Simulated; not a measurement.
# Ta2CN under changes of volume

One of the cells (11.035 Å³/atom); the others are scaled copies at fixed shape and fractional positions:

```
Ta N C
1.0
     3.14677    0.00000    0.00000
     0.00000    3.14677    0.00000
     0.00000    0.00000    4.45770
Ta N C
2 1 1
Direct
  0.50000 0.50000 0.50000
  0.00000 0.00000 0.00000
  0.50000 0.50000 0.00000
  0.00000 0.00000 0.50000
```

The cell comes from a database or a generator and needn't be the stable form of this composition.

| Property | Result |
| --- | --- |
| Program | unnamed code |
| Functional | r2SCAN |
| Potentials or basis | built-in PAW |
| Cutoff | 500 eV (not typed: the program's choice for these potentials) |
| k mesh | 8 × 8 × 6 |
| Occupations | fermi-dirac, width 0.05 eV |
| Spin | no spin polarisation |

```tsv
volume (Å³/atom)	energy over the lowest point (meV/atom)	pressure (GPa)
10.373	24.60	17.2
10.594	6.80	8.8
10.814	0.00	1.2
11.035	3.08	-5.6
11.256	?	?
11.477	34.95	-17.1
11.697	62.03	-22.1
```

Task: What does the run at 11.256 Å³/atom give?

Result: Energy over the lowest point 15.03 meV/atom; pressure -11.7 GPa.

Worked out: A Birch-Murnaghan fit of order 3 (a polynomial in V^(-2/3)) to the other rows has its minimum at 10.85 Å³/atom with B0 = V·E''(V) = 345 GPa and B' = 4.2 at fixed shape and positions, which overstates the stiffness. It gives 15.00 meV/atom at 11.256 Å³/atom, against the run's 15.03, and -dE/dV = -11.7 GPa, against -11.7.

Energies are extrapolated to zero smearing.

Caveats: the PAW data sets come from PBE, with cores solved anew for the run's functional, which leaves a small shift of forces and pressure.

Run times: 7 timed runs behind this (r2SCAN single point; inputs of 4 atoms) took 5 to 7 s of wall time each (median 5.7 s), on 2 threads of Arm Neoverse V1. Launch command: `dft run input.yaml --threads 2 --pin off --max-ram 5632MiB --backend cpu --events-out ev --progress --plain --runs-dir out`. The hosts were shared, so the times are rough. The program was a development build.
